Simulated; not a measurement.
Crystal: VSe2.

```
Se V
1.0
     3.35500    0.00000    0.00000
    -1.67750    2.90552    0.00000
     0.00000    0.00000    6.13400
Se V
2 1
Direct
  0.66667 0.33333 0.75000
  0.33333 0.66667 0.25000
  0.00000 0.00000 0.00000
```

| Property | Result |
| --- | --- |
| Program | unnamed code |
| Task | relaxation of cell and atoms |
| Functional | revPBE |
| Potentials or basis | built-in PAW |
| Cutoff | 420 eV (not typed: the program's choice for these potentials) |
| k mesh | 9 × 9 × 5 |
| Occupations | fermi-dirac, width 0.05 eV |
| Spin | collinear spin, ferromagnetic start |
| Starting moments | [0.0, 0.0, 2.0] μB |

At the start: volume 19.93 Å³/atom.

**Question.** Where does the relaxation end?

**Answer.** It ends after 23 steps and the volume is 29.72 Å³/atom (+49.1 %); space group P-3m1 (No. 164, to 0.05 Å); moment 0.75 μB per cell.

Step by step:
| step | energy change (eV) | largest force (eV/Å) | volume (Å³) |
| --- | --- | --- | --- |
| 1 | 0.0000 | 0.4283 | 59.79 |
| 2 | -0.0754 | 0.0270 | 64.57 |
| 3 | -0.1008 | 0.0050 | 67.39 |
| 4 | -0.1111 | 0.0261 | 69.86 |
| 5 | -0.1112 | 0.0011 | 70.19 |
| 6 | -0.1112 | 0.0031 | 70.29 |
| 7 | -0.1242 | 0.0004 | 70.29 |
| 8 | -0.1330 | 0.0432 | 72.40 |
| 9 | -0.1406 | 0.0247 | 75.35 |
| 10 | -0.1428 | 0.0028 | 78.09 |
| 11 | -0.1427 | 0.0022 | 78.19 |
| 12 | -0.1473 | 0.0007 | 78.19 |
| 13 | -0.1489 | 0.0051 | 79.63 |
| 14 | -0.1502 | 0.0603 | 82.75 |
| 15 | -0.1502 | 0.0077 | 84.92 |
| 16 | -0.1505 | 0.0073 | 84.47 |
| 17 | -0.1505 | 0.0034 | 84.56 |
| 18 | -0.1523 | 0.0026 | 84.56 |
| 19 | -0.1525 | 0.0049 | 85.68 |
| 20 | -0.1524 | 0.0311 | 88.66 |
| 21 | -0.1525 | 0.0014 | 88.73 |
| 22 | -0.1524 | 0.0008 | 89.16 |
| 23 | -0.1532 | 0.0004 | 89.16 |

Final structure:
```yaml
crystal:
  lattice:
    - [3.38592, 0.00000, 0.00000]
    - [-1.69296, 2.93230, 0.00000]
    - [0.00000, 0.00000, 8.98032]
  atoms:
    - { symbol: Se, position: [0.66667, 0.33333, 0.82485] }
    - { symbol: Se, position: [0.33333, 0.66667, 0.17515] }
    - { symbol: V, position: [0.00000, 0.00000, 0.00000] }
```

Caveat: the volume moved by over 15 %; the plane-wave basis is chosen anew once the cell has moved, so the energies of steps on either side of that aren't comparable; this functional lacks dispersion, which binds the layers, so the pressure and a relaxed spacing across them are unreliable, and here the layers came unbound; the volume moved by +49 % from the deposited cell, more than functionals usually miss; the PAW data sets come from PBE, with cores solved anew for the run's functional, which leaves a small shift of forces and pressure.

Cost: the revPBE cell relaxation behind this (3 atoms in its input) took 2.2 min on 2 threads of Arm Neoverse V2, with a peak memory of 0.51 GiB. Launch command: `dft run input.yaml --threads 2 --pin off --max-ram 5120MiB --backend cpu --events-out ev --progress --plain --runs-dir out`. The host was shared, so the time is rough. The program was a development build.
